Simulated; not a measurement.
# CaO (Fm-3m): settings compared

One crystal, CaO, is run at these levels: r2SCAN, BPBE, PBE; tasks: Born charges and dielectric tensor, band structure.

Everything below comes from runs of the program. Logs are shortened: lines on timing, memory, paths and dates and some standing lists are left out, and cuts for length are marked.

## Step 1: The crystal as given

Symmetry: Fm-3m, No. 225, cubic system. The conventional cell has a = 4.807 Å, b = 4.807 Å, c = 4.807 Å, α = 90.00°, β = 90.00°, γ = 90.00°. Ca (site symmetry m-3m) has 6 O at 2.40 Å as nearest neighbours. Around O (site symmetry m-3m) lie 6 Ca at 2.40 Å.

The cell is a database's computed one.

## Step 2: Born charges and dielectric tensor, r2SCAN

File input.yaml:

```yaml
crystal:
  lattice:
    - [0.0, 2.403555696, 2.403555696]
    - [2.403555696, 0.0, 2.403555696]
    - [2.403555696, 2.403555696, 0.0]
  atoms:
    - { symbol: Ca, position: [0.0, 0.0, 0.0] }
    - { symbol: O, position: [0.5, 0.5, 0.5] }
hamiltonian:
  xc: r2scan
  pseudopotentials: { kind: paw }
kpoints:
  mp_grid: { grid: [10, 10, 10] }
scf:
  occupations: { method: fixed }
output:
  eigenvalues: true
dielectric:
  method: response
```

Potentials or basis: built-in PAW.

Command:

```console
$ dft run input.yaml --threads 2 --pin off --max-ram 5120MiB --backend cpu --events-out ev --progress --plain --runs-dir out
```

The program printed:

```text
Warning: RAYON_NUM_THREADS=2 ignored (pool sized by the plan → 2); use --threads N
Engine: dft, aarch64-unknown-linux-gnu
Pseudopotentials: kind: paw
Pseudopotential: Ca, paw, valence charge 10, recommended cutoff 500 eV (meta_gga), Ca.paw
Pseudopotential: O, paw, valence charge 6, recommended cutoff 500 eV (meta_gga), O.paw
Functional definition: r2SCAN
  parameter k0 = 0.174
  parameter k1 = 0.065
  parameter a1 = 4.9479
  exchange = r2scan_x(k0 = k0, k1 = k1, a1 = a1)
  correlation = r2scan_c
Crystal: 2 atoms, lattice volume = 27.771 Å³
Basis set: ecut = 500 eV, 725 PW (Γ), exchange–correlation on 100×100×100 points (64 copies of the dense FFT grid, shifted against one another)
Bands: 12, of which v1, the nominal top of the filled ones, is band 8 counted from 1 (7 counted from 0)
Symmetry: 48 space group operations
k-points: 102 of 1000 (irreducible under 8 space group operations, time reversal used)
Non-local potential: Ca, projectors of the file, l = 0: 3, l = 1: 2, l = 2: 2
Non-local potential: O, projectors of the file, l = 0: 2, l = 1: 2, l = 2: 1
PAW form: soft (Blöchl's): semilocal exchange-correlation on the pseudo side does not see the compensation charge
PAW frozen core: Ca, regenerated for the run's functional (the file was generated under x = pbe(κ = 0.804, μ = 0.2195149727645171), c = pbe(β = 0.06672455060314922))
PAW frozen core: O, regenerated for the run's functional (the file was generated under x = pbe(κ = 0.804, μ = 0.2195149727645171), c = pbe(β = 0.06672455060314922))
PAW one-centre angular grid: Ca, 302 points (default); XC on 160 Gauss nodes
PAW one-centre angular grid: O, 302 points (default); XC on 160 Gauss nodes
Initial density: superposition of atomic densities (neutral atoms: chi_scale 0, normalization atom), corrected by the library's trained network
Initial wavefunctions: pseudopotential atomic-orbital guess
Functional: x = r2scan, c = r2scan; τ floored in thin density (d = 2e-4 eV/Å³)
SCF iter   1: F=—  HF=-2394.020679 eV  |F-HF|=—  |Δ(HF+E_count)|=         —  Δρ=1.09e-2  dr2=4.02e-2  dr2_τ=6.04e-2  ethr=1.77e-3  ⟨swp⟩=4.8  Hψ=7233  notcnv=0  defer=45
preconditioner: auto → none  [insulator: Δε(μ)=4.462 eV  Ē_g=19.279 eV  n_scr=8 (ndim 8)  ℏωp=26.4 eV  f_vac=0.000  ε∞_Penn≈2.9]
SCF iter   2: F=—  HF=-2394.097520 eV  |F-HF|=—  |Δ(HF+E_count)|=   7.68e-2  Δρ=9.99e-3  dr2=1.62e-2  dr2_τ=3.77e-3  ethr=2.51e-4  ⟨swp⟩=2.2  Hψ=2713  notcnv=0  defer=171
SCF iter   3: F=—  HF=-2394.093818 eV  |F-HF|=—  |Δ(HF+E_count)|=   3.70e-3  Δρ=2.50e-3  dr2=8.88e-4  dr2_τ=8.75e-5  ethr=1.01e-4  ⟨swp⟩=2.0  Hψ=1743  notcnv=0  defer=198
SCF iter   4: F=—  HF=-2394.093695 eV  |F-HF|=—  |Δ(HF+E_count)|=   1.23e-4  Δρ=5.21e-4  dr2=2.41e-5  dr2_τ=8.43e-6  ethr=5.55e-6  ⟨swp⟩=3.0  Hψ=2134  notcnv=0  defer=200
SCF iter   5: F=—  HF=-2394.093700 eV  |F-HF|=—  |Δ(HF+E_count)|=   5.45e-6  Δρ=7.32e-5  dr2=4.18e-7  dr2_τ=1.25e-7  ethr=1.51e-7  ⟨swp⟩=2.0  Hψ=1550  notcnv=0  defer=14
SCF iter   6: F=—  HF=-2394.093699 eV  |F-HF|=—  |Δ(HF+E_count)|=   1.04e-6  Δρ=7.56e-6  dr2=7.85e-9  dr2_τ=1.68e-9  ethr=2.61e-9  ⟨swp⟩=2.4  Hψ=2029  notcnv=0  defer=1
SCF iter   7: F=—  HF=-2394.093699 eV  |F-HF|=—  |Δ(HF+E_count)|=   3.97e-9  Δρ=1.64e-6  dr2=9.06e-10  dr2_τ=5.38e-11  ethr=4.90e-11  ⟨swp⟩=2.2  Hψ=1689  notcnv=0  defer=1
SCF iter   8: F=-2394.093699 eV  HF=-2394.093699 eV  |F-HF|=2.27e-12  |Δ(HF+E_count)|=  1.14e-10  Δρ=1.63e-7  dr2=2.67e-12  dr2_τ=8.90e-13  ethr=1.00e-12  ⟨swp⟩=2.2  Hψ=5287  notcnv=0
SCF 1 converged in 8 iterations: F = -2394.093699 eV  dr2 = 2.67e-12
NSCF: frozen V_eff on 2 k-points
DFPT response loops at Γ: preconditioner auto → none (the input reference at scf.mixing.eps_inf says where Resta's filter doesn't serve); β = 0.50; Broyden in place of MSR1
SCF converged after 8 iterations
Free energy (F): -2394.093699 eV
Harris-Foulkes:  -2394.093699 eV  (|F-HF|=2.27e-12)
Internal energy: -2394.093699 eV  (E = F + TS)
E sigma→0 (E₀):  -2394.093699 eV
Fermi energy:    7.346554 eV
--- Per-component energies (eV) ---
  E_band       = -114.445110
  E_kinetic    = 456.931946
  E_local      = -891.276303  (includes V_loc(G=0)·N_el)
  E_nonlocal   = 110.403874
  E_hartree    = 295.775395
  E_xc         = -212.310162
  E_vxc        = -302.738409  (∫ρ·V_xc dr)
  E_paw        = -1023.604687  (= ΣΔE_a)
  E_vpaw       = -97.965731  (= ΣTr[D̂ρ^β])
  E_aug_tail   = 0.000983  (compensation charges beyond the density's cutoff)
  E_vtau       = 18.647743  (kinetic-family band-sum trace: ∫τ·v_τ [+ j·A + Jᵃ·Aᵃ] dr)
  E_ewald      = -1129.762138
  E_core_change = -0.252606  (= ΣΔE_core)
  E_smearing   = -0.000000  (= −TS)
  E_closure    = 0.000000  (closes the sum)
  Σ components = -2394.093699   (vs F -2394.093699, Δ=0.00e0)
--- Band table (eV; the first three rows and the last of 102) ---
  k-point 0: bands = ["-31.7122", "-11.6039", "-11.6039", "-11.6039", "-9.1205", "7.3466", "7.3466", "7.3466", "12.7777", "14.1975", "14.1975", "14.1975"]
  k-point 1: bands = ["-31.7027", "-11.7627", "-11.6087", "-11.6087", "-8.9559", "7.0022", "7.2113", "7.2113", "13.2310", "14.1603", "14.3716", "14.3716"]
  k-point 2: bands = ["-31.6777", "-12.1112", "-11.6212", "-11.6212", "-8.5918", "6.2490", "6.8844", "6.8844", "14.1051", "14.3622", "14.8531", "14.8531"]
  k-point 101: bands = ["-31.5815", "-12.0683", "-12.0525", "-11.9555", "-8.5087", "6.1520", "6.1927", "6.4405", "13.4549", "15.1167", "16.4447", "17.5654"]
--- Dielectric response (ions clamped): 1 representative field direction + reference, on 102 of 1000 k-points (Σ response iterations 7) ---
  k mesh reduced under 8 symmetry operations, with k and −k counted as one. Each operation leaves every solved perturbation unchanged. A smaller set is not considered because the run solves the response to a homogeneous field
  ε∞ (high-frequency dielectric tensor):
        3.518817    -0.000000    -0.000000
       -0.000000     3.518817    -0.000000
        0.000000     0.000000     3.518817
  Born effective charges Z* (e; rows j = field, columns β = displacement):
    site 0:
         2.32479    0.00000    0.00000
         0.00000    2.32479    0.00000
         0.00000    0.00000    2.32479
    site 1:
        -2.32479   -0.00000   -0.00000
         0.00000   -2.32479   -0.00000
         0.00000   -0.00000   -2.32479
  Z* charge neutrality: 1.149e-5 e pre-enforcement
  k-mesh period / interband length: 34.0 Å / 1.30 Å = 26.15 at k = (0.0000, 0.0000, 0.0000), direct gap 5.431 eV — 14 or more, which is no proof of convergence
```

Wall time 11 s (2 threads of Arm Neoverse V2, shared host); peak memory 0.55 GiB.

Results:

| Quantity | Value |
| --- | --- |
| Free energy | -2394.0937 eV |
| Band gap on the k mesh | 4.20 eV, indirect (least direct gap 4.58 eV) |
| Electronic dielectric tensor (diagonal) | 3.52 |
| Born charges (mean of the diagonal) | Ca +2.32; O -2.32 e |

Electronic dielectric tensor:
```
3.52 0.00 0.00
0.00 3.52 0.00
0.00 0.00 3.52
```

Born effective charge tensors (e):
atom 1, Ca
```
2.32 0.00 0.00
0.00 2.32 0.00
0.00 0.00 2.32
```
atom 2, O
```
-2.32  0.00  0.00
 0.00 -2.32  0.00
 0.00  0.00 -2.32
```

Caveat: the PAW data sets come from PBE, with cores solved anew for the run's functional, which leaves a small shift of forces and pressure. r2SCAN opens gaps a little over a GGA but as a rule still falls short of measured ones.

## Step 3: Band structure, BPBE

File input.yaml:

```yaml
crystal:
  lattice:
    - [0.0, 2.403555696, 2.403555696]
    - [2.403555696, 0.0, 2.403555696]
    - [2.403555696, 2.403555696, 0.0]
  atoms:
    - { symbol: Ca, position: [0.0, 0.0, 0.0] }
    - { symbol: O, position: [0.5, 0.5, 0.5] }
hamiltonian:
  xc: { exchange: b88, correlation: pbe }
  pseudopotentials: { kind: paw }
kpoints:
  mp_grid: { grid: [10, 10, 10] }
  band_path:
    path:
      - [[0.0, 0.0, 0.0], [0.5, 0.0, 0.5], [0.5, 0.25, 0.75], [0.375, 0.375, 0.75], [0.0, 0.0, 0.0], [0.5, 0.5, 0.5], [0.625, 0.25, 0.625], [0.5, 0.25, 0.75], [0.5, 0.5, 0.5], [0.375, 0.375, 0.75]]
      - [[0.625, 0.25, 0.625], [0.5, 0.0, 0.5]]
    npoints: 14
scf:
  occupations: { method: fermi_dirac, width: 0.05 }
  n_extra_bands: 6
output:
  forces: true
  stress: true
  eigenvalues: true
  fatbands: false
  write_density: true
  write_potential: true
  elf: true
  volumetric_format: npy
```

Potentials or basis: built-in PAW.

Command:

```console
$ dft run input.yaml --threads 2 --pin off --max-ram 5120MiB --backend cpu --events-out ev --progress --plain --runs-dir out
```

It took 1.6 s on 2 threads of Arm Neoverse V2, shared host; peak memory 0.29 GiB.

Results (log left out):

| Item | Value |
| --- | --- |
| Free energy | -2393.6752 eV |
| Pressure | 1.5 GPa |
| Band gap on the k mesh | 3.68 eV, indirect (least direct gap 4.06 eV) |
| Band gap along the path | 3.68 eV, indirect (least direct gap 4.06 eV) |

Levels at the corners of the path, in eV from the valence-band top:
```csv
point,band 6,band 7,band 8,band 9,band 10,band 11
Γ,0.00,0.00,0.00,4.76,6.25,6.25
X,-1.30,-0.37,-0.37,3.68,8.05,8.89
W,-1.27,-1.05,-1.05,6.34,6.34,8.39
K,-1.33,-1.20,-0.78,5.17,8.01,8.56
Γ,0.00,0.00,0.00,4.76,6.25,6.25
L,-2.61,-1.19,-1.19,7.07,8.37,8.37
U,-1.33,-1.20,-0.78,5.17,8.01,8.56
W,-1.27,-1.05,-1.05,6.34,6.34,8.39
L,-2.61,-1.19,-1.19,7.07,8.37,8.37
K,-1.33,-1.20,-0.78,5.17,8.01,8.56
U,-1.33,-1.20,-0.78,5.17,8.01,8.56
X,-1.30,-0.37,-0.37,3.68,8.05,8.89
```

Caveat: the pressure holds a Pulay correction of +0.4 GPa for the finite cutoff; the PAW data sets come from PBE, with cores solved anew for the run's functional, which leaves a small shift of forces and pressure.

## Step 4: Band structure, PBE

Changes to input.yaml since step 3:

```diff
@@ -9,4 +9,4 @@
 hamiltonian:
-  xc: { exchange: b88, correlation: pbe }
-  pseudopotentials: { kind: paw }
+  xc: pbe
+  pseudopotentials: { kind: paw, level: accurate }
 kpoints:
@@ -25,6 +25,2 @@
   eigenvalues: true
-  fatbands: false
-  write_density: true
-  write_potential: true
-  elf: true
-  volumetric_format: npy
+  fatbands: true
```

Potentials or basis: built-in PAW earlier set.

Command:

```console
$ dft run input.yaml --threads 2 --pin off --max-ram 5120MiB --backend cpu --events-out ev --progress --plain --runs-dir out
```

The program printed:

```text
Warning: RAYON_NUM_THREADS=2 ignored (pool sized by the plan → 2); use --threads N
scf.n_extra_bands = 6 over 8 filled bands (N_el = 16.0): the run solves 14 bands
Engine: dft, aarch64-unknown-linux-gnu
Pseudopotentials: kind: paw, level: accurate
Pseudopotential: Ca, paw, valence charge 10, recommended cutoff 620 eV (high), Ca.paw
Pseudopotential: O, paw, valence charge 6, recommended cutoff 900 eV (normal), O.paw#accurate
Functional definition: PBE
  parameter kappa = 0.804
  parameter beta = 0.06672455060314922
  exchange = pbe_x(kappa = kappa, mu = beta*pi^2/3)
  correlation = pbe_c(beta = beta)
Crystal: 2 atoms, lattice volume = 27.771 Å³
Basis set: ecut = 900 eV, 1687 PW (Γ), exchange–correlation on 72×72×72 points (8 copies of the dense FFT grid, shifted against one another)
Bands: 14, of which v1, the nominal top of the filled ones, is band 8 counted from 1 (7 counted from 0)
Symmetry: 48 space group operations
Space group: Fm-3m (ITA 225), of the structure as read, at distance tolerance 3.0e-5 Å
k-points: 47 of 1000
Non-local potential: Ca, projectors of the file, l = 0: 2, l = 1: 2, l = 2: 2, l = 3: 1
Non-local potential: O, projectors of the file, l = 0: 2, l = 1: 2, l = 2: 2, l = 3: 1
PAW form: soft (Blöchl's): semilocal exchange-correlation on the pseudo side does not see the compensation charge
PAW one-centre angular grid: Ca, 194 points (default); XC on 64 Gauss nodes
PAW one-centre angular grid: O, 194 points (default); XC on 64 Gauss nodes
Initial density: superposition of atomic densities (chi_scale 0.1, normalization cell, long waves kept (reshape's long-wave potential 0.00 eV rms))
Initial wavefunctions: pseudopotential atomic-orbital guess
Functional: x = pbe(κ = 0.804, μ = 0.2195149727645171), c = pbe(β = 0.06672455060314922)
SCF iter   1: F=—  HF=-2388.415059 eV  |F-HF|=—  |Δ(HF+E_count)|=         —  Δρ=1.05e-1  dr2=2.79e0  ethr=3.10e-3  ⟨swp⟩=7.6  Hψ=4823  notcnv=0  defer=3
preconditioner: auto → none  [insulator: Δε(μ)=1.996 eV  Ē_g=18.484 eV  σ=0.050 eV  W_gap=1.00  n_scr=8 (ndim 8)  ℏωp=26.4 eV  f_vac=0.000  D(μ)=0.00/eV (n_scr^D=0)  ε∞_Penn≈3.0]
SCF iter   2: F=—  HF=-2387.693550 eV  |F-HF|=—  |Δ(HF+E_count)|=   7.22e-1  Δρ=2.24e-2  dr2=8.45e-2  ethr=3.10e-3  ⟨swp⟩=2.8  Hψ=1719  notcnv=0  defer=69
SCF iter   3: F=—  HF=-2387.710666 eV  |F-HF|=—  |Δ(HF+E_count)|=   1.71e-2  Δρ=1.08e-2  dr2=2.01e-2  ethr=5.28e-4  ⟨swp⟩=2.0  Hψ=802  notcnv=0  defer=69
SCF iter   4: F=—  HF=-2387.719458 eV  |F-HF|=—  |Δ(HF+E_count)|=   8.79e-3  Δρ=3.06e-3  dr2=2.00e-3  ethr=1.25e-4  ⟨swp⟩=2.0  Hψ=802  notcnv=0  defer=69
SCF iter   5: F=—  HF=-2387.720376 eV  |F-HF|=—  |Δ(HF+E_count)|=   9.17e-4  Δρ=5.66e-4  dr2=8.96e-5  ethr=1.25e-5  ⟨swp⟩=2.6  Hψ=814  notcnv=0  defer=69
SCF iter   6: F=—  HF=-2387.720416 eV  |F-HF|=—  |Δ(HF+E_count)|=   4.05e-5  Δρ=2.53e-5  dr2=1.88e-7  ethr=5.60e-7  ⟨swp⟩=2.1  Hψ=812  notcnv=0  defer=69
SCF iter   7: F=-2387.720416 eV  HF=-2387.720416 eV  |F-HF|=1.86e-9  |Δ(HF+E_count)|=   2.53e-7  Δρ=5.19e-6  dr2=3.32e-9  ethr=6.25e-10  ⟨swp⟩=10.3  Hψ=3844  notcnv=0
SCF 1 converged in 7 iterations: F = -2387.720416 eV  dr2 = 3.32e-9
NSCF: frozen V_eff on 142 k-points
SCF converged after 7 iterations
Free energy (F): -2387.720416 eV
Harris-Foulkes:  -2387.720416 eV  (|F-HF|=1.86e-9)
Internal energy: -2387.720416 eV  (E = F + TS)
E sigma→0 (E₀):  -2387.720416 eV
Fermi energy:    9.552481 eV
--- Per-component energies (eV) ---
  E_band       = -100.740909
  E_kinetic    = 579.241549
  E_local      = -1199.012633  (includes V_loc(G=0)·N_el)
  E_nonlocal   = 295.396858
  E_hartree    = 292.673040
  E_xc         = -252.964102
  E_vxc        = -301.991810  (∫ρ·V_xc dr)
  E_paw        = -973.293018  (= ΣΔE_a, less E_core_relax)
  E_vpaw       = -59.721471  (= ΣTr[D̂ρ^β], less what the cores' own moments, if any, meet on the grid)
  E_core_relax = -0.000017  (the energy of the cores' relaxation)
  E_aug_tail   = 0.000045  (compensation charges beyond the density's cutoff)
  E_ewald      = -1129.762138
  E_smearing   = -0.000000  (= −TS)
  E_closure    = 0.000000  (closes the sum)
  Σ components = -2387.720416   (vs F -2387.720416, Δ=0.00e0)
--- Forces (eV/Å), atoms counted from 1 ---
  atom   1  Ca    -0.00000000     0.00000000     0.00000000
  atom   2  O      0.00000000    -0.00000000    -0.00000000
  max |Σ_I F_I| component: 7.51e-29 eV/Å
--- Stress (GPa, compression-positive) ---
        1.604794      -0.000000       0.000000
        0.000000       1.604794      -0.000000
        0.000000      -0.000000       1.604794
  P = ⅓ Tr σ = 1.6048 GPa (16.048 kbar)
--- Band table (eV; the first three rows and the last of 47) ---
  k-point 0: bands = ["-29.9386", "-10.7002", "-10.7002", "-10.7002", "-7.8090", "7.7066", "7.7066", "7.7066", "12.4333", "13.9409", "13.9409", "13.9409", "15.4394", "15.4394"]
  k-point 1: bands = ["-29.9289", "-10.8396", "-10.7054", "-10.7054", "-7.6633", "7.3481", "7.5689", "7.5689", "12.8901", "13.9067", "14.1109", "14.1109", "15.6785", "15.6785"]
  k-point 2: bands = ["-29.9036", "-11.1566", "-10.7189", "-10.7189", "-7.3291", "6.5817", "7.2386", "7.2386", "13.8164", "14.0470", "14.5808", "14.5808", "16.2987", "16.2987"]
  k-point 46: bands = ["-29.8052", "-11.1718", "-11.1069", "-11.0569", "-7.2261", "6.5093", "6.5469", "6.7902", "13.2322", "14.8418", "16.0759", "17.2438", "17.5767", "21.0973"]
```

It took 4.1 s on 2 threads of Arm Neoverse V2, shared host; peak memory 0.36 GiB.

Results:

- Free energy: -2387.7204 eV
- Pressure: 1.6 GPa
- Band gap on the k mesh: 3.65 eV, indirect (least direct gap 4.03 eV)
- Band gap along the path: 3.65 eV, indirect (least direct gap 4.03 eV)

Levels at the corners of the path, in eV from the valence-band top:
```tsv
point	band 4	band 5	band 6	band 7	band 8	band 9	band 10	band 11	band 12	band 13
Γ	-18.41	-15.52	0.00	0.00	0.00	4.73	6.23	6.23	6.23	7.73
X	-18.63	-15.28	-1.30	-0.37	-0.37	3.65	8.05	8.89	9.53	9.53
W	-18.82	-14.90	-1.28	-1.06	-1.06	6.32	6.32	8.39	9.54	9.97
K	-18.57	-14.92	-1.33	-1.21	-0.78	5.14	8.00	8.56	9.05	9.73
Γ	-18.41	-15.52	0.00	0.00	0.00	4.73	6.23	6.23	6.23	7.73
L	-18.46	-14.33	-2.62	-1.19	-1.19	7.06	8.36	8.36	8.50	10.42
U	-18.57	-14.92	-1.33	-1.21	-0.78	5.14	8.00	8.56	9.05	9.73
W	-18.82	-14.90	-1.28	-1.06	-1.06	6.32	6.32	8.39	9.54	9.97
L	-18.46	-14.33	-2.62	-1.19	-1.19	7.06	8.36	8.36	8.50	10.42
K	-18.57	-14.92	-1.33	-1.21	-0.78	5.14	8.00	8.56	9.05	9.73
U	-18.57	-14.92	-1.33	-1.21	-0.78	5.14	8.00	8.56	9.05	9.73
X	-18.63	-15.28	-1.30	-0.37	-0.37	3.65	8.05	8.89	9.53	9.53
```

## Step 5: Overview

```csv
task,level,potentials or basis,cutoff (eV),smearing,points for each segment of the path,gap on the mesh (eV),pressure (GPa)
Born charges and dielectric tensor,r2SCAN,built-in PAW,500,fixed,-,4.20,-
band structure,BPBE,built-in PAW,420,fermi-dirac 0.05 eV,14,3.68,1.5
band structure,PBE,built-in PAW earlier set,900,fermi-dirac 0.05 eV,14,3.65,1.6
```

Alike in all rows: no spin polarisation; cell as given; k mesh 10 × 10 × 10.

Caveats: the PAW data sets come from PBE, with cores solved anew for the run's functional, which leaves a small shift of forces and pressure (some runs).

Absolute energies hang on the potentials; compare differences alone.
